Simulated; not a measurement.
# TaRu: do energies and stresses tell the same story?

These are results of DFT PBEsol, scalar-relativistic, plane waves, PAW, not measurements.

Settings: cutoff 420 eV, Γ-centred mesh 14×14×14 on the computed 2-atom cell, Gaussian smearing of 0.10 eV; no spin polarisation.

Relaxed cell: Pm-3m, a = 3.140 Å, b = 3.140 Å, c = 3.140 Å, α = 90.00°, β = 90.00°, γ = 90.00°, 2 atoms in the primitive cell. Whether it is the stable form of this composition wasn't checked.

Energies at zero smearing and pressures from the stress tensor, at volumes with shape and atoms relaxed:
```csv
V (Å³/atom),E − E(first) (meV/atom),P (GPa)
13.620,0.00,45.38
14.084,-110.07,31.16
14.548,-182.11,19.07
15.012,-221.91,8.79
15.477,-234.26,0.00
15.941,-222.99,-7.53
16.405,-191.48,-13.96
17.024,-123.05,-21.07
```

Task: Check P = −dE/dV between neighbouring volumes, and get the bulk modulus from the pressures alone.

Result: With 1 eV/Å³ = 160.2 GPa:
| middle V (Å³/atom) | −ΔE/ΔV (GPa) | mean P (GPa) |
| --- | --- | --- |
| 13.852 | 37.982 | 38.270 |
| 14.316 | 24.860 | 25.118 |
| 14.780 | 13.735 | 13.934 |
| 15.245 | 4.259 | 4.397 |
| 15.709 | -3.887 | -3.765 |
| 16.173 | -10.875 | -10.744 |
| 16.715 | -17.709 | -17.513 |

The two differ by 0.29 GPa at most. The mean of two end pressures misses the average over a step by about ΔV² P″/12, up to 0.19 GPa here; with that taken off 0.10 GPa remains. The stress is the derivative of the free energy, not of the energy at zero smearing, and with free energies 0.01 GPa remains. Around V = 15.477 Å³/atom, the two neighbours give B = −V ΔP/ΔV = 15.477 × 16.32 / 0.929 = 272.0 GPa, against B0 = 270.8 GPa from the Birch–Murnaghan fit of the energies.

Spin–orbit coupling is left out, which can shift energies with elements as heavy as these.

Wall-clock times with 2 atoms in the input, where recorded: PBEsol single point (8 runs), 1.8 to 19 s each; PBEsol cell relaxation, 7.7 s. They ran on one thread of Intel Xeon 6975P-C (Granite Rapids). Launch command: `dft run input.yaml --threads 1 --pin off --max-ram 2560MiB --backend cpu --events-out ev --progress --plain --runs-dir out`. The times give a sense of scale, and aren't a controlled comparison. The hosts were shared, and the program was a development build.
